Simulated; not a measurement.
# SnSb (Stistaite) (R-3m): settings compared

Aim: see how the results for SnSb (Stistaite) move with the level of theory and the settings. Levels: PBE, revPBE+D3(BJ), RPBE. Tasks: single point, relaxation of cell and atoms.

Program: an electronic-structure code. These are calculated values, not measurements. Logs are shortened: lines on timing, memory, paths and dates and some standing lists are left out, and cuts for length are marked.

### 1 The structure

Symmetry: R-3m, No. 166, trigonal system. The conventional cell has a = 4.307 Å, b = 4.307 Å, c = 10.721 Å, α = 90.00°, β = 90.00°, γ = 120.00°. Sb (site symmetry -3m) is surrounded by 6 Sn at 3.06 Å. Sn (site symmetry -3m) is surrounded by 6 Sb at 3.06 Å.

### 2 Single point, PBE

input.yaml

```yaml
crystal:
  lattice:
    - [2.1534146819, 1.2432745463, 3.5737473948]
    - [-2.1534146819, 1.2432745463, 3.5737473948]
    - [0.0, -2.4865490925, 3.5737473948]
  atoms:
    - { symbol: Sb, position: [0.5, 0.5, 0.5] }
    - { symbol: Sn, position: [0.0, 0.0, 0.0] }
kpoints:
  mp_grid: { grid: [8, 8, 8] }
scf:
  occupations: { method: gaussian, width: 0.024 }
hamiltonian:
  xc: pbe
  pseudopotentials: { kind: all_electron, lapw: { basis_error: 0.001 } }
output:
  forces: true
  stress: true
  eigenvalues: true
```

Potentials or basis: all-electron LAPW, scalar-relativistic.

Started as:

```console
$ dft run input.yaml --threads 1 --pin off --max-ram 3072MiB --backend cpu --events-out ev --progress --plain --runs-dir out
```

Standard output:

```text
Warning: RAYON_NUM_THREADS=1 ignored (pool sized by the plan → 1); use --threads N
LAPW: plane waves up to 7.295 Å⁻¹, error target 1.0e-3 eV per atom; small_component_spin mean_spin; Sn in spheres of 1.537 Å, 22 of its electrons in bands, Dirac shells []; Sb in spheres of 1.525 Å, 23 of its electrons in bands, Dirac shells [] (how accurate: hamiltonian.pseudopotentials.lapw.basis_error, Limitations)
Engine: dft, aarch64-unknown-linux-gnu
Pseudopotentials: kind: all_electron
Pseudopotential: Sb, LAPW, valence charge 23, lapw/all_electron/scalar/gaussian/Sb, Koelling and Harmon's equation, gaussian nucleus
Pseudopotential: Sn, LAPW, valence charge 22, lapw/all_electron/scalar/gaussian/Sn, Koelling and Harmon's equation, gaussian nucleus
Functional definition: PBE
  parameter kappa = 0.804
  parameter beta = 0.06672455060314922
  exchange = pbe_x(kappa = kappa, mu = beta*pi^2/3)
  correlation = pbe_c(beta = beta)
Crystal: 2 atoms, lattice volume = 57.408 Å³
Basis set: ecut = 202.7644656517257 eV, 345 PW (Γ), exchange–correlation at level 2
Bands: 27, of which v1, the nominal top of the filled ones, is band 23 counted from 1 (22 counted from 0)
Symmetry: 12 space group operations
Space group: R-3m (ITA 166), of the structure as read, at distance tolerance 3.9e-5 Å
k-points: 65 of 512
Non-local potential: Sb, projectors of the file, none
Non-local potential: Sn, projectors of the file, none
Initial density: superposition of atomic densities (chi_scale 0.1, normalization cell, long waves kept (reshape's long-wave potential 0.00 eV rms))
Initial wavefunctions: plane waves of lowest kinetic energy (no species holds an atomic orbital)
Functional: x = pbe(κ = 0.804, μ = 0.2195149727645171), c = pbe(β = 0.06672455060314922)
iter 1 solved again at ethr=1.39e-4 eV; its pass at ethr=1.00e-1 eV (dr2=6.27e-2 eV) is discarded
SCF iter   1: F=—  HF=-344457.608647 eV  |F-HF|=—  |Δ(HF+E_count)|=         —  Δρ=1.01e-2  dr2=6.31e-2  ethr=1.39e-4  ⟨swp⟩=3.0  Hψ=11699  notcnv=0
preconditioner: auto → none  [insulator: Δε(μ)=0.131 eV  Ē_g=17.417 eV  σ=0.024 eV  W_gap=1.00  n_scr=14 (ndim 8)  ℏωp=21.4 eV  f_vac=0.006  D(μ)=0.00/eV (n_scr^D=0)  ε∞_Penn≈2.5]
SCF iter   2: F=—  HF=-344457.598853 eV  |F-HF|=—  |Δ(HF+E_count)|=   9.79e-3  Δρ=4.83e-3  dr2=1.12e-2  ethr=1.39e-4  ⟨swp⟩=2.0  Hψ=5545  notcnv=0
SCF iter   3: F=—  HF=-344457.601565 eV  |F-HF|=—  |Δ(HF+E_count)|=   2.71e-3  Δρ=2.00e-3  dr2=2.41e-3  ethr=2.49e-5  ⟨swp⟩=2.0  Hψ=5406  notcnv=0
iter 4 solved again at ethr=1.02e-7 eV; its pass at ethr=5.36e-6 eV (dr2=4.58e-5 eV) is discarded
SCF iter   4: F=—  HF=-344457.601912 eV  |F-HF|=—  |Δ(HF+E_count)|=   3.47e-4  Δρ=2.23e-4  dr2=4.60e-5  ethr=1.02e-7  ⟨swp⟩=2.0  Hψ=8937  notcnv=0
SCF iter   5: F=—  HF=-344457.601885 eV  |F-HF|=—  |Δ(HF+E_count)|=   2.73e-5  Δρ=4.18e-5  dr2=1.61e-6  ethr=1.02e-7  ⟨swp⟩=2.2  Hψ=5258  notcnv=0
SCF iter   6: F=—  HF=-344457.601885 eV  |F-HF|=—  |Δ(HF+E_count)|=   7.33e-7  Δρ=1.15e-5  dr2=7.02e-8  ethr=3.58e-9  ⟨swp⟩=3.0  Hψ=5375  notcnv=0
SCF iter   7: F=-344457.601886 eV  HF=-344457.601885 eV  |F-HF|=1.70e-8  |Δ(HF+E_count)|=   1.91e-7  Δρ=3.51e-6  dr2=5.17e-9  ethr=1.56e-10  ⟨swp⟩=3.0  Hψ=5534  notcnv=0
SCF 1 converged in 7 iterations: F = -344457.601886 eV  dr2 = 5.17e-9
SCF converged after 7 iterations
Free energy (F): -344457.601886 eV
Harris-Foulkes:  -344457.601885 eV  (|F-HF|=1.70e-8)
Internal energy: -344457.601885 eV  (E = F + TS)
E sigma→0 (E₀):  -344457.601885 eV
Entropy (-TS):   -0.000000 eV (-0.000 meV/atom)
Fermi energy:    12.843176 eV
--- Per-component energies (eV) ---
  E_band       = -1605.411905
  E_kinetic    = 362655.947228
  E_xc         = -9141.712010
  E_electrostatic = -697971.837103  (all electrons and nuclei)
  E_smearing   = -0.000000  (= −TS)
  E_closure    = 0.000000  (closes the sum)
  E_atoms      = -344449.674827  (free atoms, spherical and without spin; not in F)
  Σ components = -344457.601886   (vs F -344457.601886, Δ=0.00e0)
  Basis errors (estimates in eV, not in F): energy 3.2e-4 per atom: plane waves 3.1e-4 (1.7e-4 summed), levels above the bands 0.0e0, relativity 3.7e-8, radial functions 9.5e-6, core shells 2.1e-9; eigenvalues (radial functions only) 1.2e-6; not estimated: angular momenta, meshes, grids; target (lapw.basis_error) 1.0e-3; muffin-tin radii Sn 1.537 Å, Sb 1.525 Å
--- Forces (eV/Å), atoms counted from 1 ---
  atom   1  Sb    -0.00000000     0.00000000    -0.00000000
  atom   2  Sn     0.00000000     0.00000000     0.00000000
  max |Σ_I F_I| component: 4.73e-30 eV/Å
--- Stress (GPa, compression-positive) ---
        2.089339      -0.000000      -0.000000
       -0.000000       2.089339      -0.000000
        0.000000      -0.000000       1.036204
  P = ⅓ Tr σ = 1.7383 GPa (17.383 kbar)
--- Band table (eV; the first three rows and the last of 65) ---
  k-point 0: bands = ["-131.1513", "-116.5006", "-84.1217", "-84.1192", "-84.1192", "-72.2855", "-72.2855", "-72.2847", "-15.9381", "-15.9381", "-15.9280", "-15.9255", "-15.9255", "-8.5171", "-8.5171", "-8.5073", "-8.5071", "-8.5071", "1.1540", "10.5198", "11.9759", "12.1719", "12.1719", "17.4664", "17.4664", "17.5279", "18.1942"]
  k-point 1: bands = ["-131.1513", "-116.5006", "-84.1217", "-84.1192", "-84.1192", "-72.2855", "-72.2855", "-72.2847", "-15.9378", "-15.9378", "-15.9276", "-15.9253", "-15.9250", "-8.5190", "-8.5187", "-8.5070", "-8.5061", "-8.5061", "1.3313", "9.3296", "12.0269", "12.1903", "12.9443", "16.6651", "16.6829", "16.8577", "18.2056"]
  k-point 2: bands = ["-131.1513", "-116.5006", "-84.1217", "-84.1192", "-84.1192", "-72.2855", "-72.2855", "-72.2847", "-15.9370", "-15.9370", "-15.9263", "-15.9247", "-15.9235", "-8.5239", "-8.5232", "-8.5068", "-8.5031", "-8.5030", "1.8551", "7.5284", "12.1504", "12.2861", "13.6098", "15.3740", "15.3915", "15.8245", "18.8179"]
  k-point 64: bands = ["-131.1513", "-116.5006", "-84.1217", "-84.1192", "-84.1192", "-72.2855", "-72.2855", "-72.2847", "-15.9355", "-15.9355", "-15.9263", "-15.9225", "-15.9225", "-8.5304", "-8.5304", "-8.5060", "-8.4991", "-8.4991", "3.3077", "4.7841", "12.7874", "12.7874", "13.9056", "13.9056", "14.2845", "14.6456", "22.2280"]
```

Run time: 17 s. Hardware: 1 thread of Arm Neoverse V1, shared host; peak memory 0.41 GiB.

What came out:

* Free energy: -344457.6019 eV
* Pressure: 1.7 GPa

Levels at points of the mesh, in eV from the Fermi level:
```tsv
k point	band 20	band 21	band 22	band 23	band 24	band 25	band 26	band 27
(0.00, 0.00, 0.00)	-2.32	-0.87	-0.67	-0.67	4.62	4.62	4.68	5.35
(0.00, 0.00, -0.50)	-7.99	-0.19	-0.12	0.90	0.99	1.30	1.64	9.45
(0.00, -0.50, -0.50)	-5.46	-5.10	-2.91	-2.78	2.60	6.88	6.92	9.19
(-0.50, -0.50, -0.50)	-8.06	-0.06	-0.06	1.06	1.06	1.44	1.80	9.38
```

The run has no spin-orbit coupling, so splittings on Sb are missing.

### 3 Relaxation of cell and atoms, revPBE+D3(BJ)

Edit input.yaml of step 2 so:

```diff
@@ -11,5 +11,6 @@
 scf:
-  occupations: { method: gaussian, width: 0.024 }
+  occupations: { method: fermi_dirac, width: 0.05 }
 hamiltonian:
-  xc: pbe
+  xc: revpbe
+  dispersion: d3bj
   pseudopotentials: { kind: all_electron, lapw: { basis_error: 0.001 } }
@@ -18,2 +19,5 @@
   stress: true
-  eigenvalues: true
+relax:
+  f_tol: 0.01
+  max_steps: 60
+  cell: {}
```

Potentials or basis: all-electron LAPW, scalar-relativistic.

Started as:

```console
$ dft run input.yaml --threads 1 --pin off --max-ram 3072MiB --backend cpu --events-out ev --progress --plain --runs-dir out
```

Wall time 52 s (1 thread of Arm Neoverse V1, shared host); peak memory 0.43 GiB.

Results (log left out):

```
Free energy                            : -344471.4856 eV
Relaxed volume                         : 27.81 Å³/atom
Relaxed cell                           : a = 4.285 Å, b = 4.285 Å, c = 4.285 Å, α = 60.00°, β = 60.00°, γ = 60.00°
Space group after relaxing (to 0.05 Å) : Fm-3m (No. 225)
Energy gained by relaxing              : 6.0 meV/atom
Ionic steps                            : 5
Pressure after relaxing                : 0.0 GPa
```

Step by step:
| step | energy change (eV) | largest force (eV/Å) | volume (Å³) |
| --- | --- | --- | --- |
| 1 | 0.0000 | 0.0000 | 57.41 |
| 2 | -0.0079 | 0.0000 | 54.56 |
| 3 | -0.0119 | 0.0000 | 55.69 |
| 4 | -0.0119 | 0.0000 | 55.62 |
| 5 | -0.0119 | 0.0000 | 55.62 |

Final structure:
```
Sb Sn
1.0
     2.14228    1.23685    3.49836
    -2.14228    1.23685    3.49836
     0.00000   -2.47369    3.49836
Sb Sn
1 1
Direct
  0.50000 0.50000 0.50000
  0.00000 0.00000 0.00000
```

Spin-orbit coupling is left out, which matters for the levels of Sb.

### 4 Single point, RPBE

Edit input.yaml of step 3 so:

```diff
@@ -11,6 +11,5 @@
 scf:
-  occupations: { method: fermi_dirac, width: 0.05 }
+  occupations: { method: gaussian, width: 0.05 }
 hamiltonian:
-  xc: revpbe
-  dispersion: d3bj
+  xc: rpbe
   pseudopotentials: { kind: all_electron, lapw: { basis_error: 0.001 } }
@@ -19,5 +18,2 @@
   stress: true
-relax:
-  f_tol: 0.01
-  max_steps: 60
-  cell: {}
+  eigenvalues: true
```

Started as:

```console
$ dft run input.yaml --threads 1 --pin off --max-ram 3072MiB --backend cpu --events-out ev --progress --plain --runs-dir out
```

Wall time 13 s (1 thread of Intel Xeon Platinum 8488C (Sapphire Rapids), shared host); peak memory 0.45 GiB.

It converged, with:

| Quantity | Value |
| --- | --- |
| Free energy | -344474.8252 eV |
| Pressure | 3.2 GPa |
| Band gap on the k mesh | none (metal or under the smearing width) |

Stress tensor (GPa, compression positive):
```
3.51 0.00 0.00
0.00 3.51 0.00
0.00 0.00 2.48
```

Levels at points of the mesh, in eV from the Fermi level:
```
              k point  band 20  band 21  band 22  band 23  band 24  band 25  band 26  band 27
   (0.00, 0.00, 0.00)    -2.24    -0.86    -0.66    -0.66     4.66     4.66     4.72     5.34
  (0.00, 0.00, -0.50)    -7.95    -0.19    -0.11     0.92     1.01     1.35     1.69     9.50
 (0.00, -0.50, -0.50)    -5.41    -5.09    -2.90    -2.77     2.62     6.93     6.97     9.25
(-0.50, -0.50, -0.50)    -8.03    -0.05    -0.05     1.08     1.08     1.49     1.85     9.44
```

### 5 Single point, PBE

Edit input.yaml of step 4 so:

```diff
@@ -11,5 +11,5 @@
 scf:
-  occupations: { method: gaussian, width: 0.05 }
+  occupations: { method: gaussian, width: 0.027 }
 hamiltonian:
-  xc: rpbe
+  xc: pbe
   pseudopotentials: { kind: all_electron, lapw: { basis_error: 0.001 } }
```

Started as:

```console
$ dft run input.yaml --threads 1 --pin off --max-ram 3072MiB --backend cpu --events-out ev --progress --plain --runs-dir out
```

It took 12 s on 1 thread of Intel Xeon Platinum 8488C (Sapphire Rapids), shared host; peak memory 0.45 GiB.

It converged, with:

```
Free energy : -344457.6019 eV
Pressure    : 1.7 GPa
```

Stress tensor (GPa, compression positive):
```
2.09 0.00 0.00
0.00 2.09 0.00
0.00 0.00 1.04
```

Levels at points of the mesh, in eV from the Fermi level:
```csv
k point,band 21,band 22,band 23,band 24,band 25,band 26
"(0.00, 0.00, 0.00)",-0.87,-0.67,-0.67,4.62,4.62,4.69
"(0.00, 0.00, -0.50)",-0.19,-0.12,0.90,0.99,1.30,1.64
"(0.00, -0.50, -0.50)",-5.10,-2.91,-2.78,2.60,6.88,6.92
"(-0.50, -0.50, -0.50)",-0.06,-0.06,1.06,1.06,1.44,1.80
```

Spin-orbit coupling is left out, which matters for the levels of Sb.

### 6 Single point, PBE

Edit input.yaml of step 5 so:

```diff
@@ -11,3 +11,3 @@
 scf:
-  occupations: { method: gaussian, width: 0.027 }
+  occupations: { method: gaussian, width: 0.028 }
 hamiltonian:
```

Potentials or basis: all-electron LAPW, scalar-relativistic.

Started as:

```console
$ dft run input.yaml --threads 1 --pin off --max-ram 3072MiB --backend cpu --events-out ev --progress --plain --runs-dir out
```

Standard output:

```text
Warning: RAYON_NUM_THREADS=1 ignored (pool sized by the plan → 1); use --threads N
LAPW: plane waves up to 7.295 Å⁻¹, error target 1.0e-3 eV per atom; small_component_spin mean_spin; Sn in spheres of 1.537 Å, 22 of its electrons in bands, Dirac shells []; Sb in spheres of 1.525 Å, 23 of its electrons in bands, Dirac shells [] (how accurate: hamiltonian.pseudopotentials.lapw.basis_error, Limitations)
Engine: dft, x86_64-unknown-linux-gnu
[... 8 set-up lines as earlier in the session ...]
Crystal: 2 atoms, lattice volume = 57.408 Å³
Basis set: ecut = 202.76446565321118 eV, 345 PW (Γ), exchange–correlation at level 2
Bands: 27, of which v1, the nominal top of the filled ones, is band 23 counted from 1 (22 counted from 0)
[... 2 set-up lines as earlier in the session ...]
k-points: 65 of 512
[... 5 set-up lines as earlier in the session ...]
iter 1 solved again at ethr=1.39e-4 eV; its pass at ethr=1.00e-1 eV (dr2=6.27e-2 eV) is discarded
SCF iter   1: F=—  HF=-344457.608647 eV  |F-HF|=—  |Δ(HF+E_count)|=         —  Δρ=1.01e-2  dr2=6.31e-2  ethr=1.39e-4  ⟨swp⟩=3.0  Hψ=11699  notcnv=0
preconditioner: auto → none  [insulator: Δε(μ)=0.131 eV  Ē_g=17.417 eV  σ=0.028 eV  W_gap=1.00  n_scr=14 (ndim 8)  ℏωp=21.4 eV  f_vac=0.006  D(μ)=0.00/eV (n_scr^D=0)  ε∞_Penn≈2.5]
SCF iter   2: F=—  HF=-344457.598853 eV  |F-HF|=—  |Δ(HF+E_count)|=   9.79e-3  Δρ=4.83e-3  dr2=1.12e-2  ethr=1.39e-4  ⟨swp⟩=2.0  Hψ=5542  notcnv=0
SCF iter   3: F=—  HF=-344457.601566 eV  |F-HF|=—  |Δ(HF+E_count)|=   2.71e-3  Δρ=2.00e-3  dr2=2.41e-3  ethr=2.49e-5  ⟨swp⟩=2.0  Hψ=5360  notcnv=0
iter 4 solved again at ethr=1.02e-7 eV; its pass at ethr=5.36e-6 eV (dr2=4.59e-5 eV) is discarded
SCF iter   4: F=—  HF=-344457.601912 eV  |F-HF|=—  |Δ(HF+E_count)|=   3.47e-4  Δρ=2.23e-4  dr2=4.61e-5  ethr=1.02e-7  ⟨swp⟩=2.0  Hψ=8892  notcnv=0
SCF iter   5: F=—  HF=-344457.601885 eV  |F-HF|=—  |Δ(HF+E_count)|=   2.73e-5  Δρ=4.19e-5  dr2=1.61e-6  ethr=1.02e-7  ⟨swp⟩=2.2  Hψ=5259  notcnv=0
SCF iter   6: F=—  HF=-344457.601886 eV  |F-HF|=—  |Δ(HF+E_count)|=   7.34e-7  Δρ=1.15e-5  dr2=7.02e-8  ethr=3.59e-9  ⟨swp⟩=3.0  Hψ=5377  notcnv=0
SCF iter   7: F=-344457.601886 eV  HF=-344457.601886 eV  |F-HF|=1.72e-8  |Δ(HF+E_count)|=   1.90e-7  Δρ=3.51e-6  dr2=5.17e-9  ethr=1.56e-10  ⟨swp⟩=3.0  Hψ=5536  notcnv=0
SCF 1 converged in 7 iterations: F = -344457.601886 eV  dr2 = 5.17e-9
SCF converged after 7 iterations
Free energy (F): -344457.601886 eV
Harris-Foulkes:  -344457.601886 eV  (|F-HF|=1.72e-8)
Internal energy: -344457.601883 eV  (E = F + TS)
E sigma→0 (E₀):  -344457.601884 eV
Entropy (-TS):   -0.000003 eV (-0.001 meV/atom)
Fermi energy:    12.842725 eV
--- Per-component energies (eV) ---
  E_band       = -1605.411775
  E_kinetic    = 362655.947374
  E_xc         = -9141.712017
  E_electrostatic = -697971.837240  (all electrons and nuclei)
  E_smearing   = -0.000003  (= −TS)
  E_closure    = 0.000000  (closes the sum)
  E_atoms      = -344449.674827  (free atoms, spherical and without spin; not in F)
  Σ components = -344457.601886   (vs F -344457.601886, Δ=0.00e0)
  Basis errors (estimates in eV, not in F): energy 3.2e-4 per atom: plane waves 3.1e-4 (1.7e-4 summed), levels above the bands 0.0e0, relativity 3.7e-8, radial functions 9.5e-6, core shells 2.1e-9; eigenvalues (radial functions only) 1.2e-6; not estimated: angular momenta, meshes, grids; target (lapw.basis_error) 1.0e-3; muffin-tin radii Sn 1.537 Å, Sb 1.525 Å
--- Forces (eV/Å), atoms counted from 1 ---
  atom   1  Sb    -0.00000000     0.00000000    -0.00000000
  atom   2  Sn     0.00000000     0.00000000     0.00000000
  max |Σ_I F_I| component: 1.05e-30 eV/Å
--- Stress (GPa, compression-positive) ---
        2.089306       0.000000      -0.000000
       -0.000000       2.089306      -0.000000
       -0.000000      -0.000000       1.036644
  P = ⅓ Tr σ = 1.7384 GPa (17.384 kbar)
--- Band table (eV; the first three rows and the last of 65) ---
  k-point 0: bands = ["-131.1513", "-116.5006", "-84.1217", "-84.1192", "-84.1192", "-72.2854", "-72.2854", "-72.2847", "-15.9381", "-15.9381", "-15.9280", "-15.9255", "-15.9255", "-8.5171", "-8.5171", "-8.5073", "-8.5071", "-8.5071", "1.1540", "10.5198", "11.9759", "12.1719", "12.1719", "17.4664", "17.4664", "17.5279", "18.1942"]
  k-point 1: bands = ["-131.1513", "-116.5006", "-84.1217", "-84.1192", "-84.1192", "-72.2854", "-72.2854", "-72.2847", "-15.9378", "-15.9378", "-15.9276", "-15.9253", "-15.9250", "-8.5190", "-8.5187", "-8.5070", "-8.5061", "-8.5061", "1.3313", "9.3296", "12.0269", "12.1903", "12.9443", "16.6651", "16.6829", "16.8577", "18.2056"]
  k-point 2: bands = ["-131.1513", "-116.5006", "-84.1217", "-84.1192", "-84.1192", "-72.2855", "-72.2854", "-72.2847", "-15.9370", "-15.9370", "-15.9263", "-15.9247", "-15.9235", "-8.5239", "-8.5232", "-8.5068", "-8.5031", "-8.5030", "1.8551", "7.5284", "12.1504", "12.2861", "13.6098", "15.3740", "15.3915", "15.8245", "18.8179"]
  k-point 64: bands = ["-131.1513", "-116.5006", "-84.1217", "-84.1192", "-84.1192", "-72.2854", "-72.2854", "-72.2847", "-15.9355", "-15.9355", "-15.9263", "-15.9225", "-15.9225", "-8.5304", "-8.5304", "-8.5060", "-8.4991", "-8.4991", "3.3077", "4.7841", "12.7874", "12.7874", "13.9057", "13.9057", "14.2845", "14.6456", "22.2280"]
```

Run time: 14 s. Hardware: 1 thread of Intel Xeon Platinum 8488C (Sapphire Rapids), shared host; peak memory 0.44 GiB.

Results:

| Quantity | Value |
| --- | --- |
| Free energy | -344457.6019 eV |
| Pressure | 1.7 GPa |

The run has no spin-orbit coupling, so splittings on Sb are missing.

### 7 Overview

```tsv
task	level	cell	cutoff (eV)	smearing	pressure (GPa)
single point	PBE	as given	203	gaussian 0.024 eV	1.7
relaxation of cell and atoms	revPBE+D3(BJ)	relaxed	-	fermi-dirac 0.05 eV	0.0
single point	RPBE	as given	203	gaussian 0.05 eV	3.2
single point	PBE	as given	203	gaussian 0.027 eV	1.7
single point	PBE	as given	203	gaussian 0.028 eV	1.7
```

Alike in all rows: potentials or basis all-electron LAPW, scalar-relativistic; no spin polarisation; k mesh 8 × 8 × 8; basis error allowed 0.001 eV/atom.

The pressure there spans 1.7 GPa (PBE) to 3.2 GPa (RPBE); a positive pressure means that this level wants a larger cell, a negative one a smaller.

Compare energies only between runs with the same functional and basis.
